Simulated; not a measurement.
# Pa: relaxing cell and atoms

The start is Pa, a database structure at a slightly changed volume. Where does it settle when we relax cell and atoms, and what is it like there?

Method: DFT, PBE, no spin polarisation, plane waves, PAW.

**1. The structure**

The structure is tetragonal, space group I4/mmm (No. 139). Conventional cell: a = 3.926 Å, b = 3.926 Å, c = 3.239 Å, α = 90.00°, β = 90.00°, γ = 90.00°. Pa (site symmetry 4/mmm) is surrounded by 10 Pa at 3.21 to 3.24 Å.

In its conventional cell, by symmetry (the run takes the cell typed in the input):

```cif
data_structure
_symmetry_space_group_name_H-M 'I4/mmm'
_symmetry_Int_Tables_number 139
_cell_length_a 3.9260
_cell_length_b 3.9260
_cell_length_c 3.2388
_cell_angle_alpha 90.000
_cell_angle_beta 90.000
_cell_angle_gamma 90.000
_cell_volume 49.92
loop_
_atom_site_label
_atom_site_type_symbol
_atom_site_symmetry_multiplicity
_atom_site_Wyckoff_symbol
_atom_site_fract_x
_atom_site_fract_y
_atom_site_fract_z
_atom_site_occupancy
Pa1 Pa 2 a 0.00000 0.00000 0.00000 1
```

The first density is read from a saved solution for the starting cell.

**2. The relaxation**

input.yaml reads:

```yaml
crystal:
  lattice:
    - [-1.962992, 1.962992, 1.619406]
    - [1.962992, -1.962992, 1.619406]
    - [1.962992, 1.962992, -1.619406]
  atoms:
    - { symbol: Pa, position: [0.0, 0.0, 0.0] }
  symmetry: { tolerance: 0.0003 }
kpoints:
  mp_grid: { grid: [13, 13, 13], shift: [0, 0, 0] }
magnetization:
  spin_polarized: false
scf:
  occupations: { method: fermi_dirac }
  lower_state_search: "off"
hamiltonian:
  pseudopotentials: { kind: paw }
  xc: pbe
basis:
  ecutwfc: 420
  fft_grid_basis: typed
relax:
  max_steps: 40
  cell: { p_target: 0.0 }
  f_tol: 0.03
output:
  forces: true
  stress: true
  eigenvalues: true
  bader: true
  populations: true
  elf: true
  write_potential: true
  volumetric_format: npy
  dos:
    e_range: [-12, 8]
    de: 0.05
    projected: { site_lists: { Pa: [Pa] } }
checkpoint:
  read: saved_state
```

Command:

```
$ dft run input.yaml --threads 2 --pin off --max-ram 3584MiB --backend cpu --events-out ev --progress --plain --runs-dir out
```

Q: Predict the outcome of this session. Wanted: moves; energy gained; largest move; cell; volume; pressure at the end; character.

As calculated:

| quantity | value |
| --- | --- |
| moves | 3 |
| energy gained | 2.4 meV/atom |
| largest move | 0.00 Å |
| space group (0.01 Å), before / after | I4/mmm / I4/mmm |
| cell | a = 3.211 Å, b = 3.211 Å, c = 3.211 Å, α = 104.37°, β = 104.37°, γ = 120.23° |
| volume | 24.81 Å³/atom (-0.6 %) |
| pressure at the end | 0.00 GPa |
| character | metal |
| density of states, mean within 0.25 eV of the Fermi level | 2.6 per eV per cell |

The volume shrank by 0.6 %, and the atoms end where they began within the cell; the energy fell by 2.4 meV per atom. Bands cross the Fermi level: a metal; within 0.25 eV of the Fermi level the density of states averages 2.6 per eV per cell, mostly Pa f (74 %) and Pa d (21 %).

Limits of this run: many states at the Fermi level without spin polarisation, so a magnetic state may lie lower.

The run behind this took 7.5 s on 2 threads (processor not recorded). The program was a development build.
